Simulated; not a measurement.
ZrO2: Quadrupolar parameters

The cell is a computed structure from the Materials Project (it need not be an observed phase).

Space group Pbca (No. 61); a = 5.0981, b = 10.0931, c = 5.2714 Å.

| site | Wyckoff | site symmetry | x | y | z |
| --- | --- | --- | --- | --- | --- |
| Zr | 8c | 1 | 0.7531 | 0.3845 | 0.9659 |
| O9 | 8c | 1 | 0.6278 | 0.2899 | 0.6253 |
| O17 | 8c | 1 | 0.9975 | 0.4776 | 0.2612 |

One atom of each set is listed.

Level of theory: DFT, PBE, plane waves and PAW (field gradients read without the response of the frozen cores, which leaves them typically 4 to 6 % off), scalar-relativistic, 420 eV cutoff, Γ-centred 5×3×4 k-points, Fermi–Dirac smearing 0.02 eV.

C_Q = eQV_zz/h, which is 24.18 MHz for Q = 1 b and V_zz = 10²¹ V/m²; η = (V_xx − V_yy)/V_zz.

⁹¹Zr: I = 5/2, Q = -176.0 mb; ¹⁷O: I = 5/2, Q = -25.58 mb. Nuclear quadrupole moments: year-2017 set (Pyykkö).

(1) Give the quadrupolar parameters of the distinct sites.

Answers

(1) 

```csv
site,atoms,first shell,V_zz (10²¹ V/m²),η,C_Q (MHz)
Zr,8,7 O at 2.05–2.23 Å,4.97,0.14,-21.1
O9,8,3 Zr at 2.05–2.19 Å,-2.61,0.56,1.61
O17,8,4 Zr at 2.16–2.23 Å,-1.33,0.88,0.821
```

Without spin–orbit coupling (the program notes it for Zr) the gradients can shift by some per cent, and by up to a factor of two, as the program warns.

A run of the calculation behind this (24 atoms in its input) needed 74 s of wall time on one thread of Arm Neoverse V1. Launch command: `dft run input.yaml --threads 1 --pin off --max-ram 2560MiB --backend cpu --events-out ev --progress --plain --runs-dir out`. The host was shared with other jobs. The program was a development build.
